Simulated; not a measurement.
Response of ScAs to small distortions

```xyz
2
Lattice="0.0000 2.7435 2.7435 2.7435 0.0000 2.7435 2.7435 2.7435 0.0000" Properties=species:S:1:pos:R:3 pbc="T T T"
Sc    0.0000    0.0000    0.0000
As    2.7435    2.7435    2.7435
```

Atom numbers follow the list: Sc1, As2.

The cell is COD entry 9008711, as deposited and not checked against the literature; nothing was relaxed. It differs from other determinations.

Computed with DFT, PBE, all-electron LAPW, scalar-relativistic.

Sampling and basis: a Γ-centred 10×10×10 k mesh, Fermi–Dirac smearing of 0.03 eV, basis error target 0.5 meV/atom, no spin polarisation.

The unchanged cell is at -0.16 GPa, so energy changes include a term −P ΔV where the volume moves.

In a metal, stresses and small energies carry noise from the k mesh.

x, y and z are the Cartesian axes of the cell as listed; fractional coordinates follow a strain, and an engineering shear is twice the off-diagonal strain component.

Task: One change gave: energy change +3 meV/atom; stress change (xx, yy, zz, yz, xz, xy) -2.07, -2.07, -0.66, 0.00, 0.00, 0.00 GPa, compression positive. Which change was it?
A. x and y strained by +1 %, z held
B. x and y strained by +3 %, z held
C. atom 2 (As) moved by (0.2000, 0.0000, 0.0000) Å

Result: A. For x and y strained by +3 %, z held: energy change +24 meV/atom; stress change (xx, yy, zz, yz, xz, xy) -5.48, -5.48, -1.90, 0.00, 0.00, 0.00 GPa, compression positive. For atom 2 (As) moved by (0.2000, 0.0000, 0.0000) Å: energy change +57 meV/atom; stress change (xx, yy, zz, yz, xz, xy) 4.60, 0.03, 0.03, 0.00, 0.00, 0.00 GPa, compression positive; change of the force on As2 (-1.193, 0.000, 0.000) eV/Å.

Task: What force constant does this one finite step give for As2 along its displacement (all its periodic images move with it)?

Result: k = −ΔF·u/|u|² = 5.96 eV/Å², so the force pulls the atom back.

Run times: 4 timed runs behind this (inputs of 2 atoms) needed 11 to 23 s of wall time each, on one thread of Intel Xeon 6975P-C (Granite Rapids), where recorded. Launch command: `dft run input.yaml --threads 1 --pin off --max-ram 2048MiB --backend cpu --events-out ev --progress --plain --runs-dir out`. Some hosts were shared with other jobs. The program was a development build.
